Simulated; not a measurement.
**YAs: convergence with xc grid**

Crystal: YAs.

```
Y As
1.0
     0.00000    2.90500    2.90500
     2.90500    0.00000    2.90500
     2.90500    2.90500    0.00000
Y As
1 1
Direct
  0.50000 0.50000 0.50000
  0.00000 0.00000 0.00000
```

| Quantity | Value |
| --- | --- |
| Program | unnamed code |
| Task | convergence study |
| Functional | PBE |
| Potentials or basis | JTH PAW |
| Cutoff | 1350 eV (not typed: the program's choice for these potentials) |
| k mesh | 7 × 7 × 7 |
| Occupations | gaussian, width 0.1 eV |
| Spin | no spin polarisation |

These are the settings of the first run; the series varies xc grid, with any setting tied to it.

Hardware: 2 threads of Intel(R) Xeon(R) Platinum 8488C (Sapphire Rapids), with other jobs on the host.

```
xc grid  energy less the tightest run, at zero smearing (meV/atom)  SCF cycles  CPU time (s)  peak memory (GiB)
      1                                                       0.00           7           3.7                0.5
      2                                                       0.01           7           4.5               0.53
      3                                                       0.00           7           4.2               0.62
      4                                                       0.00           7           5.1               0.82
      5                                                       0.00           7           5.7                1.1
```

Against the tightest run, the energy stays within 1 meV/atom from 1 on. The tightest run that finished is the yardstick and may itself not be fully converged.
